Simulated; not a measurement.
# VAu4: a trial structure relaxed

Where does VAu4 go from the start given, structure listed in a database for this formula (I4/m, No. 87)?

Computed with an electronic-structure code (DFT PBE, scalar-relativistic, plane waves, PAW, unless a step's input says otherwise).

### Step 1. The system as given

The structure is tetragonal, space group I4/m (No. 87). The conventional cell has a = 6.491 Å, b = 6.491 Å, c = 4.030 Å, α = 90.00°, β = 90.00°, γ = 90.00°. V (site symmetry 4/m) has 12 Au at 2.86 to 2.90 Å as nearest neighbours. Au (site symmetry m) is surrounded by 9 Au at 2.83 to 2.98 Å and 3 V at 2.86 to 2.90 Å.

As a file:

```
V Au
1.0
    -3.24553    3.24553    2.01503
     3.24553   -3.24553    2.01503
     3.24553    3.24553   -2.01503
V Au
1 4
Direct
  0.00000 0.00000 0.00000
  0.60342 0.20474 0.80816
  0.39658 0.79526 0.19184
  0.20474 0.39658 0.60133
  0.79526 0.60342 0.39867
```

### Step 2. Probe: one point at the start

The input, input.yaml:

```yaml
crystal:
  lattice:
    - [-3.2455251747, 3.2455251747, 2.01502802]
    - [3.2455251747, -3.2455251747, 2.01502802]
    - [3.2455251747, 3.2455251747, -2.01502802]
  atoms:
    - { symbol: V, position: [0.0, 0.0, 0.0], spin: 2.0 }
    - { symbol: Au, position: [0.60341642, 0.20474355, 0.80815997] }
    - { symbol: Au, position: [0.39658358, 0.79525645, 0.19184003] }
    - { symbol: Au, position: [0.20474355, 0.39658358, 0.60132713] }
    - { symbol: Au, position: [0.79525645, 0.60341642, 0.39867287] }
basis:
  ecutwfc: 420
kpoints:
  mp_grid: { grid: [6, 6, 6] }
hamiltonian:
  xc: pbe
scf:
  occupations: { method: gaussian, width: 0.1 }
  lower_state_search: "off"
output:
  forces: true
  stress: true
  eigenvalues: true
  populations: true
magnetization:
  spin_polarized: true
```

The run is started by

```console
$ dft run input.yaml --threads 1 --pin off --max-ram 2560MiB --backend cpu --events-out ev --progress --plain --runs-dir out
```

The log of the run, shortened:

```text
[...]
SCF converged after 16 iterations
Magnetization: 1.8324 μB (45.4162 up, 43.5838 down)
Absolute magnetization: 2.1037 μB (∫|ρ↑−ρ↓|, with the PAW one-centre terms)
Spin contamination: 0.1126 ħ² per cell (⟨S²⟩ above its minimum at these occupations)
Per-site moments (μB) at R_I (Å): [(1.7646130610119524, 1.1800688835870106), (-0.004924305784494295, 1.1686780592242714), (-0.004924305784494416, 1.1686780592242714), (-0.004924305784494506, 1.1686780592242711), (-0.004924305784494378, 1.1686780592242711)]
Free energy (F): -55509.746681 eV
[...]
E sigma→0 (E₀):  -55509.736429 eV
Entropy (-TS):   -0.020505 eV (-4.101 meV/atom)
Fermi energy:    19.412721 eV
[...]
--- Forces (eV/Å), atoms counted from 1 ---
  atom   1  V      0.00000000    -0.00000000    -0.00000000
  atom   2  Au     0.07955838     0.01718501    -0.00000000
  atom   3  Au    -0.07955838    -0.01718501     0.00000000
  atom   4  Au    -0.01718501     0.07955838    -0.00000000
  atom   5  Au     0.01718501    -0.07955838     0.00000000
[...]
--- Stress (GPa, compression-positive) ---
        1.489644      -0.000047      -0.000000
        0.000047       1.489644      -0.000000
       -0.000000      -0.000000       1.572567
  P = ⅓ Tr σ = 1.5173 GPa (15.173 kbar)
--- Band table (eV; the first three rows and the last of 72) ---
[...]
--- Löwdin populations: 5 sites ---
  site symbol       q [e]    m [muB]
     0      V     12.7215     2.0062
     1     Au     18.8248    -0.0264
     2     Au     18.8248    -0.0264
     3     Au     18.8248    -0.0264
     4     Au     18.8248    -0.0264
  spilling = 0.011002 (of n_electrons = 89.000000)
```

It took 37 s on 1 thread of Arm Neoverse V1, shared host; peak memory 0.52 GiB.

Per atom:

```csv
atom,moment in the atom's sphere (μB),Löwdin electrons
V1,1.76,12.72
Au2,0.00,18.82
Au3,0.00,18.82
Au4,0.00,18.82
Au5,0.00,18.82
```

The Löwdin counts miss 0.98 of the 89 electrons, which the atomic orbitals do not span, so they are no charges.

From the probe: pressure 1.5 GPa, largest force 0.08 eV/Å, gap on this mesh none (metal). The gap decides the next run's mesh: 12×12×12 points.

### Step 3. Full relaxation

input.yaml: that of step 2 with these lines changed.

```diff
@@ -6,3 +6,3 @@
   atoms:
-    - { symbol: V, position: [0.0, 0.0, 0.0], spin: 2.0 }
+    - { symbol: V, position: [0.0, 0.0, 0.0], spin: 1.94 }
     - { symbol: Au, position: [0.60341642, 0.20474355, 0.80815997] }
@@ -14,3 +14,3 @@
 kpoints:
-  mp_grid: { grid: [6, 6, 6] }
+  mp_grid: { grid: [12, 12, 12] }
 hamiltonian:
@@ -19,3 +19,2 @@
   occupations: { method: gaussian, width: 0.1 }
-  lower_state_search: "off"
 output:
@@ -27 +26,6 @@
   spin_polarized: true
+relax:
+  adjacent_minimum: "off"
+  f_tol: 0.01
+  max_steps: 80
+  cell: { stress_tol: 0.05 }
```

The run is started by

```console
$ dft run input.yaml --threads 1 --pin off --max-ram 2560MiB --backend cpu --events-out ev --progress --plain --runs-dir out
```

The log of the run:

```text
Warning: RAYON_NUM_THREADS=1 ignored (pool sized by the plan → 1); use --threads N
Engine: dft, aarch64-unknown-linux-gnu
Pseudopotentials: kind: paw
Pseudopotential: V, paw, valence charge 13, recommended cutoff 420 eV (normal), V.paw
Pseudopotential: Au, paw, valence charge 19, recommended cutoff 420 eV (normal), Au.paw
Functional definition: PBE
  parameter kappa = 0.804
  parameter beta = 0.06672455060314922
  exchange = pbe_x(kappa = kappa, mu = beta*pi^2/3)
  correlation = pbe_c(beta = beta)
Crystal: 5 atoms, lattice volume = 84.901 Å³
Basis set: ecut = 420 eV, 1671 PW (Γ), exchange–correlation on 72×72×72 points (8 copies of the dense FFT grid, shifted against one another)
Bands: 55, of which v1, the nominal top of the filled ones, is band 45 counted from 1 (44 counted from 0)
Symmetry: 8 space group operations
Space group: I4/m (ITA 87), of the structure as read, at distance tolerance 4.4e-5 Å
Magnetic group: BNS 87.75 (UNI 735), of the structure as read, at distance tolerance 4.4e-5 Å
k-points: 242 of 1728
Non-local potential: V, projectors of the file, l = 0: 3, l = 1: 2, l = 2: 3, l = 3: 1
Non-local potential: Au, projectors of the file, l = 0: 3, l = 1: 2, l = 2: 2, l = 3: 1
PAW form: soft (Blöchl's): semilocal exchange-correlation on the pseudo side does not see the compensation charge
PAW one-centre angular grid: V, 590 points (default); XC on 64 Gauss nodes
PAW one-centre angular grid: Au, 590 points (default); XC on 64 Gauss nodes
Initial density: superposition of atomic densities (chi_scale 0.1, normalization cell, long waves kept (reshape's long-wave potential 0.00 eV rms))
Starting moments: Σ|m| = 1.94 μB on 1 of 5 sites
Initial wavefunctions: pseudopotential atomic-orbital guess
Functional: x = pbe(κ = 0.804, μ = 0.2195149727645171), c = pbe(β = 0.06672455060314922)
SCF iter   1: F=—  HF=-55514.462928 eV  |F-HF|=—  |Δ(HF+E_count)|=         —  Δρ=9.12e-2 (↑9.12e-2 ↓7.96e-2)  dr2=4.34e1  dr2_m=1.25e-1  M=2.001 μB ∫|m|=2.204 μB  β_m=0.30  ethr=3.10e-3  ⟨swp⟩=4.9  Hψ=80256  notcnv=0  defer=238
Mixer restart at iter 1: flushing history
preconditioner: auto → Kerker (q_TF=auto, 2.750 Å⁻¹)  [metal: Δε(μ)=0.000 eV  Ē_g=7.592 eV  σ=0.100 eV  W_gap=0.00  n_scr=36 (ndim 8)  ℏωp=28.2 eV  f_vac=0.000  D(μ)=6.05/eV (n_scr^D=62)]
spin=Collinear: Kerker preconditioning applied to the charge; magnetization (m = ρ↑ − ρ↓) channel mixes plain (no charge-response kernel on spin).
SCF iter   2: F=—  HF=-55512.206682 eV  |F-HF|=—  |Δ(HF+E_count)|=    2.26e0  Δρ=4.71e-2 (↑4.71e-2 ↓4.36e-2)  dr2=1.48e1  dr2_m=3.14e-2  M=1.994 μB ∫|m|=2.208 μB  β_m=0.46  ethr=3.10e-3  ⟨swp⟩=2.6  Hψ=48206  notcnv=0  defer=1789
SCF iter   3: F=—  HF=-55509.769973 eV  |F-HF|=—  |Δ(HF+E_count)|=    2.44e0  Δρ=1.32e-2 (↑1.32e-2 ↓1.15e-2)  dr2=1.14e0  dr2_m=3.19e-3  M=2.027 μB ∫|m|=2.261 μB  β_m=0.65  ethr=3.10e-3  ⟨swp⟩=2.9  Hψ=44554  notcnv=0  defer=1787
SCF iter   4: F=—  HF=-55509.616081 eV  |F-HF|=—  |Δ(HF+E_count)|=         —  Δρ=1.23e-2 (↑1.23e-2 ↓7.41e-3)  dr2=2.89e-1  dr2_m=6.76e-3  M=1.972 μB ∫|m|=2.235 μB  β_m=0.65  ethr=1.28e-3  ⟨swp⟩=2.2  Hψ=35985  notcnv=0  defer=1614
Mixer restart at iter 4: flushing history
SCF iter   5: F=—  HF=-55509.749797 eV  |F-HF|=—  |Δ(HF+E_count)|=         —  Δρ=5.53e-3 (↑5.53e-3 ↓2.06e-3)  dr2=5.00e-2  dr2_m=4.48e-3  M=1.895 μB ∫|m|=2.153 μB  β_m=0.65  ethr=3.25e-4  ⟨swp⟩=2.0  Hψ=46358  notcnv=0  defer=1607
Mixer restart at iter 5: flushing history
SCF iter   6: F=—  HF=-55509.758987 eV  |F-HF|=—  |Δ(HF+E_count)|=   9.19e-3  Δρ=2.74e-3 (↑2.74e-3 ↓1.31e-3)  dr2=1.61e-2  dr2_m=8.59e-4  M=1.883 μB ∫|m|=2.138 μB  β_m=0.82  ethr=5.62e-5  ⟨swp⟩=1.8  Hψ=29281  notcnv=0  defer=1605
SCF iter   7: F=—  HF=-55509.755335 eV  |F-HF|=—  |Δ(HF+E_count)|=   3.65e-3  Δρ=2.16e-3 (↑2.16e-3 ↓5.17e-4)  dr2=3.75e-3  dr2_m=1.01e-3  M=1.900 μB ∫|m|=2.154 μB  β_m=0.91  ethr=1.81e-5  ⟨swp⟩=2.0  Hψ=49264  notcnv=0  defer=1612
SCF iter   8: F=—  HF=-55509.757168 eV  |F-HF|=—  |Δ(HF+E_count)|=   1.83e-3  Δρ=9.07e-4 (↑9.07e-4 ↓2.05e-4)  dr2=7.54e-4  dr2_m=1.68e-4  M=1.888 μB ∫|m|=2.142 μB  β_m=0.77  ethr=4.21e-6  ⟨swp⟩=2.0  Hψ=50557  notcnv=0  defer=1614
SCF iter   9: F=—  HF=-55509.756913 eV  |F-HF|=—  |Δ(HF+E_count)|=   2.55e-4  Δρ=1.32e-4 (↑1.32e-4 ↓9.99e-5)  dr2=7.40e-5  dr2_m=1.84e-6  M=1.897 μB ∫|m|=2.151 μB  β_m=0.88  ethr=8.48e-7  ⟨swp⟩=2.0  Hψ=42549  notcnv=0  defer=1610
SCF iter  10: F=—  HF=-55509.756902 eV  |F-HF|=—  |Δ(HF+E_count)|=   1.16e-5  Δρ=8.18e-5 (↑8.18e-5 ↓4.80e-5)  dr2=1.64e-5  dr2_m=1.04e-6  M=1.897 μB ∫|m|=2.150 μB  β_m=0.89  ethr=8.31e-8  ⟨swp⟩=1.4  Hψ=28128  notcnv=0  defer=1610
SCF iter  11: F=—  HF=-55509.756898 eV  |F-HF|=—  |Δ(HF+E_count)|=   3.32e-6  Δρ=1.54e-5 (↑1.54e-5 ↓1.24e-5)  dr2=1.01e-6  dr2_m=2.59e-8  M=1.897 μB ∫|m|=2.151 μB  β_m=0.95  ethr=1.84e-8  ⟨swp⟩=2.0  Hψ=40018  notcnv=0  defer=1610
SCF iter  12: F=—  HF=-55509.756898 eV  |F-HF|=—  |Δ(HF+E_count)|=   1.84e-7  Δρ=3.58e-6 (↑3.58e-6 ↓2.32e-6)  dr2=2.80e-8  dr2_m=1.43e-9  M=1.897 μB ∫|m|=2.151 μB  β_m=0.97  ethr=1.14e-9  ⟨swp⟩=2.0  Hψ=38968  notcnv=0  defer=1610
SCF iter  13: F=-55509.756898 eV  HF=-55509.756898 eV  |F-HF|=1.50e-9  |Δ(HF+E_count)|=   5.33e-9  Δρ=8.93e-7 (↑8.93e-7 ↓6.93e-7)  dr2=2.15e-9  dr2_m=6.88e-11  M=1.897 μB ∫|m|=2.151 μB  ethr=3.15e-11  ⟨swp⟩=8.7  Hψ=101449  notcnv=0
SCF 1 converged in 13 iterations: F = -55509.756898 eV  dr2 = 2.15e-9
relax step   1: F+E_penalty+E_count = -55509.75689801 eV  Δ(F+E_penalty+E_count) = +0.000e0 eV  max|allowed force component| = 6.562e-2 eV/Å  Δτ_max = 0.0000 Å  P = +1.674 GPa  Ω = 84.901 Å³  (13 SCF iters, dr2 threshold 1.00e-7 eV, accepted)
[... 18 lines left out ...]
relax step   2: F+E_penalty+E_count = -55509.74279650 eV  Δ(F+E_penalty+E_count) = +1.410e-2 eV  max|allowed force component| = 9.314e-2 eV/Å  Δτ_max = 0.0181 Å  P = -2.735 GPa  Ω = 87.781 Å³  energy of the carried Pulay correction = -1.040e-3 eV  (9 SCF iters, dr2 threshold 5.00e-7 eV, rejected (line search))
[... 19 lines left out ...]
relax step   3: F+E_penalty+E_count = -55509.76247506 eV  Δ(F+E_penalty+E_count) = -5.577e-3 eV  max|allowed force component| = 6.365e-3 eV/Å  Δτ_max = 0.0071 Å  P = -0.116 GPa  Ω = 85.976 Å³  energy of the carried Pulay correction = -3.924e-4 eV  (13 SCF iters, accepted)
[... 12 lines left out ...]
relax step   4: F+E_penalty+E_count = -55509.76254070 eV  Δ(F+E_penalty+E_count) = -6.564e-5 eV  max|allowed force component| = 1.579e-3 eV/Å  Δτ_max = 0.0007 Å  P = -0.001 GPa  Ω = 85.903 Å³  energy of the carried Pulay correction = -3.661e-4 eV  (7 SCF iters, dr2 threshold 3.38e-8 eV, accepted)
[... 15 lines left out ...]
relax step   5: F+E_penalty+E_count = -55509.76290202 eV  Δ(F+E_penalty+E_count) = -3.613e-4 eV  max|allowed force component| = 1.572e-3 eV/Å  Δτ_max = 0.0000 Å  P = -0.004 GPa  Ω = 85.903 Å³  stress off target by 4.53e-3 GPa  SCF on the basis re-selected at this cell (its energy is not comparable with the rows above)  (10 SCF iters)
basis re-selected at this cell: Δ(F+E_penalty+E_count) = -3.613e-4 eV, ΔP = -0.002 GPa vs the last step (what re-selecting the basis moved, of the pressure what is left beyond the Pulay correction that the steps carried, after the strain that the cell walked since its last selection, with what the two solves' SCF thresholds leave and, on support functions, any second-order correction that the steps lacked; it is no measure of the basis error at this ecutwfc). This SCF's stress stands 4.53e-3 GPa from its target on what of the cell is left free (relax.cell.stress_tol is 5.00e-2 GPa) and its largest allowed force component is 1.57e-3 eV/Å (relax.f_tol is 1.00e-2 eV/Å): within both
SCF converged after 10 iterations
Magnetization: 1.9206 μB (45.4603 up, 43.5397 down)
Absolute magnetization: 2.1933 μB (∫|ρ↑−ρ↓|, with the PAW one-centre terms)
Spin contamination: 0.1183 ħ² per cell (⟨S²⟩ above its minimum at these occupations)
Per-site moments (μB) at R_I (Å): [(1.8419971306124823, 1.1831917724487326), (-0.0048716078204139365, 1.1712034609372217), (-0.004871607820414194, 1.1712034609372217), (-0.004871607820413751, 1.1712034609372213), (-0.004871607820413791, 1.1712034609372213)]
Free energy (F): -55509.762902 eV
Harris-Foulkes:  -55509.762902 eV  (|F-HF|=7.28e-12)
Internal energy: -55509.742306 eV  (E = F + TS)
E sigma→0 (E₀):  -55509.752604 eV
Entropy (-TS):   -0.020596 eV (-4.119 meV/atom)
Fermi energy:    19.117803 eV
--- Per-component energies (eV) ---
  E_band       = -1081.848197
  E_kinetic    = 2749.111594
  E_local      = -8115.889148  (includes V_loc(G=0)·N_el)
  E_nonlocal   = 249.667942
  E_hartree    = 3471.450313
  E_xc         = -1041.853324
  E_vxc        = -1265.451714  (∫ρ·V_xc dr)
  E_paw        = -39938.334849  (= ΣΔE_a)
  E_vpaw       = -1642.193574  (= ΣTr[D̂ρ^β])
  E_aug_tail   = 0.006091  (compensation charges beyond the density's cutoff)
  E_ewald      = -12883.900924
  E_smearing   = -0.020596  (= −TS)
  E_closure    = -0.000000  (closes the sum)
  Σ components = -55509.762902   (vs F -55509.762902, Δ=0.00e0)
--- Forces (eV/Å), atoms counted from 1 ---
  atom   1  V      0.00000000    -0.00000000     0.00000000
  atom   2  Au    -0.00065115    -0.00157226    -0.00000000
  atom   3  Au     0.00065115     0.00157226    -0.00000000
  atom   4  Au     0.00157226    -0.00065115     0.00000000
  atom   5  Au    -0.00157226     0.00065115     0.00000000
  max |Σ_I F_I| component: 1.39e-17 eV/Å
--- Stress (GPa, compression-positive) ---
       -0.004528      -0.000000      -0.000000
        0.000000      -0.004528       0.000000
        0.000000       0.000000      -0.001700
  P = ⅓ Tr σ = -0.0036 GPa (-0.036 kbar)
--- Band table (eV; the first three rows and the last of 484) ---
  k-point 0 ↑: bands = ["-86.6440", "-86.6337", "-86.6327", "-86.6327", "-46.1435", "-38.1475", "-38.1144", "-38.1086", "-38.1086", "-38.1037", "-38.1037", "-38.0780", "-38.0652", "-38.0325", "-38.0070", "-37.9887", "-37.9887", "-19.9918", "-19.9918", "-19.9667", "9.6343", "13.1201", "13.1201", "13.3531", "13.4810", "13.6123", "13.6491", "13.6640", "13.6640", "13.9191", "13.9191", "14.2799", "14.4241", "15.0212", "15.0212", "15.7107", "15.7995", "15.7995", "15.8324", "16.7216", "16.7609", "16.8881", "18.2731", "18.5910", "19.1764", "19.1764", "20.7866", "20.7866", "21.6529", "22.1436", "26.0619", "26.2860", "26.2860", "27.0281", "27.0281"]
[... 3 lines left out ...]
--- Relaxed structure (4 steps of the walk, 3 accepted, 1 SCFs on fresh bases) ---
  F+E_penalty+E_count = -55509.76290202 eV   max|allowed force component| = 1.572e-3 eV/Å   (the final SCF, on the basis selected at the relaxed cell)
  cell:  # Å, volume = 85.9030 Å³
    - [-3.2580333575543885, 3.2580333575543885, 2.0231933642603277]
    - [3.2580333575543885, -3.2580333575543885, 2.0231933642603277]
    - [3.2580333575543885, 3.2580333575543885, -2.0231933642603277]
  atoms:
    - { symbol: V, position: [3.3406062628545685e-21, -3.340606262854569e-21, 4.890056499420716e-36] }
    - { symbol: Au, position: [0.6037040943610866, 0.20570139113113267, 0.8094054854922192] }
    - { symbol: Au, position: [0.3962959056389132, 0.7942986088688673, 0.1905945145077806] }
    - { symbol: Au, position: [0.20570139113113262, 0.3962959056389132, 0.601997296770046] }
    - { symbol: Au, position: [0.7942986088688673, 0.6037040943610867, 0.3980027032299541] }
--- Löwdin populations: 5 sites ---
  site symbol       q [e]    m [muB]
     0      V     12.7091     2.0975
     1     Au     18.8317    -0.0289
     2     Au     18.8317    -0.0289
     3     Au     18.8317    -0.0289
     4     Au     18.8317    -0.0289
  spilling = 0.010834 (of n_electrons = 89.000000)
```

It took 14 min on 1 thread of Arm Neoverse V1, shared host; peak memory 1.5 GiB.

Step by step:

```csv
step,E - E(step 1) (eV/cell),largest force component (eV/Å),pressure (GPa),volume (Å³)
1,0.0000,0.0656,1.67,84.90
2,0.0141,0.0931,-2.74,87.78
3,-0.0056,0.0064,-0.12,85.98
4,-0.0056,0.0016,0.00,85.90
5,-0.0060,0.0016,0.00,85.90
```

Step 1 is the start. Step 5 repeats the geometry before it on a plane-wave basis chosen anew for that cell, so its energy need not be comparable with the rows above. Step 2 was tried and not accepted.

Lengths and angles in the start's conventional setting:

|  | before | after | change |
| --- | --- | --- | --- |
| a (Å) | 6.491 | 6.516 | +0.4 % |
| b (Å) | 6.491 | 6.516 | +0.4 % |
| c (Å) | 4.030 | 4.046 | +0.4 % |
| volume (Å³/atom) | 16.98 | 17.18 | +1.2 % |
| shortest distance (Å) | 2.833 | 2.839 | +0.2 % |
| space group (0.01 Å) | I4/m | I4/m | same |

The run keeps the 8 symmetry operations of the start, so it could not have lowered the symmetry.

Site by site:

| atom | moment in the atom's sphere (μB) | Löwdin electrons |
| --- | --- | --- |
| V1 | 1.84 | 12.71 |
| Au2 | 0.00 | 18.83 |
| Au3 | 0.00 | 18.83 |
| Au4 | 0.00 | 18.83 |
| Au5 | 0.00 | 18.83 |

The Löwdin counts miss 0.96 of the 89 electrons, which the atomic orbitals do not span, so they are no charges.

### Step 4. Results

Formation energies count from the elements, computed with the same settings in runs not shown here.

```
                          quantity                                                                      value
               cell (conventional)  a = 6.516 Å, b = 6.516 Å, c = 4.046 Å, α = 90.00°, β = 90.00°, γ = 90.00°
                       space group                                                              I4/m (No. 87)
                            volume                                                              17.18 Å³/atom
                   gap on the mesh                                                               none (metal)
formation energy from the elements                                                             -0.007 eV/atom
                    largest moment                                                                    1.84 μB
```

**Reading.** The space group stayed I4/m, and from the first guess the volume went from 16.98 to 17.18 Å³/atom. Its formation energy is near zero. The runs treat Au without spin-orbit coupling.
